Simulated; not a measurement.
Ti2Te2P:

```
CELL_PARAMETERS angstrom
1.82518 1.05377 9.94446
-1.82518 1.05377 9.94446
0.00000 -2.10754 9.94446
ATOMIC_POSITIONS crystal
Te 0.77175 0.77175 0.77175
Te 0.22825 0.22825 0.22825
Ti 0.37784 0.37784 0.37784
Ti 0.62216 0.62216 0.62216
P 0.00000 0.00000 0.00000
```

The cell is a database's computed one.

Base run:

- Program: an electronic-structure code
- Functional: PBEsol
- Potentials or basis: built-in PAW
- Cutoff: 420 eV
- Density cutoff: 1680 eV
- k mesh: 6 × 6 × 6
- Occupations: fermi-dirac, width 0.05 eV
- Spin: no spin polarisation
- Hubbard terms: Ti d U = 4 eV

Its results: band gap on the k mesh none (metal or under the smearing width); pressure -0.1 GPa; largest force 0.120 eV/Å.

Task: After a change of settings the same cell gave: band gap on the k mesh none (metal or under the smearing width); pressure -1.7 GPa; largest force 0.052 eV/Å. Which change was it?
A. hubbard terms from Ti d U = 4 eV to Ti d U = 8 eV
B. hubbard terms from Ti d U = 4 eV to none; hubbard projectors from ortho-atomic (the default) to none
C. k mesh from 6 × 6 × 6 to 8 × 8 × 8; hubbard terms from Ti d U = 4 eV to none; hubbard projectors from ortho-atomic (the default) to none
D. hubbard terms from Ti d U = 4 eV to Ti d U = 2 eV

Result: D.

Caveats: U without spin polarisation on a metal has little footing; the PAW data sets come from PBE, with cores solved anew for the run's functional, which leaves a small shift of forces and pressure; the U is typed as a test and isn't derived for this compound.

Not every run made on this cell is shown here.

Wall-clock times with 5 atoms in the input: PBEsol+U single point (6 runs), 8.7 to 14 s each on 2 threads; PBEsol band structure (2 runs), 16 to 32 s each on 1 to 2 threads. They ran on Arm Neoverse V1 or Intel Xeon at 2.3 GHz. The times give a sense of scale, and aren't a controlled comparison. The hosts were shared with other jobs. The program was a development build.
